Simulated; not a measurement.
All-electron card of Th

```
CELL_PARAMETERS angstrom
-2.05500 2.05500 2.05500
2.05500 -2.05500 2.05500
2.05500 2.05500 -2.05500
ATOMIC_POSITIONS crystal
Th 0.00000 0.00000 0.00000
```

The cell comes from COD entry 9008553, which wasn't checked; take it as a given geometry.

No spin–orbit coupling, which matters for the heavy atoms here.

Level of theory: DFT, PBE, all-electron LAPW, scalar-relativistic.

Numerical set-up: a Γ-centred 14×14×14 k mesh, Fermi–Dirac smearing of 0.03 eV, basis error target 1 meV/atom, no spin polarisation.

```yaml
Pressure_at_this_cell: -3.28 GPa
Band_gap: "none: bands cross the Fermi level, a metal"
Density_of_states_at_the_Fermi_level_0.2_eV_bin: 1.58 states/eV per cell
Volume_per_atom: 34.71 Å³
```

Timing: the run behind this took 6.5 s of wall time on one thread (processor not recorded). The program was a development build.
